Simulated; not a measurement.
MnIr:

```
Ir Mn
1.0
     1.32460    0.76476    4.23986
    -1.32460    0.76476    4.23986
     0.00000   -1.52951    4.23986
Ir Mn
1 1
Cartesian
  0.0000 0.0000 0.0000
  0.0000 0.0000 6.3598
```

The cell comes from a database or a generator and needn't be the stable form of this composition.

Program: an electronic-structure code. Alike in all runs: task single point; potentials or basis built-in PAW; cell as given; cutoff (eV) 420; smearing fermi-dirac 0.05 eV; the mesh is coarse, so values aren't converged. Hardware: 1 × NVIDIA H100 80GB HBM3 with 2 threads of AMD EPYC 7R13 Processor (Zen 3), with other jobs on the host.

Q: Order these runs on this cell by their wall time, lowest first.
A. level PBE0; spin collinear, ferromagnetic start; k mesh 6 × 6 × 6
B. level PBEsol0; spin collinear, ferromagnetic start; k mesh 6 × 6 × 6
C. level PBE0; spin non-collinear, ferromagnetic start, SOC; k mesh 5 × 5 × 5

A: B (48 s), A (160 s), C (390 s).

Caveats: all runs use coarse meshes; the magnetic or orbital state may not be the lowest; the starting moments weren't kept (some runs); moments are unreliable in this version under spin-orbit coupling with a hybrid or U, so they aren't listed (some runs).
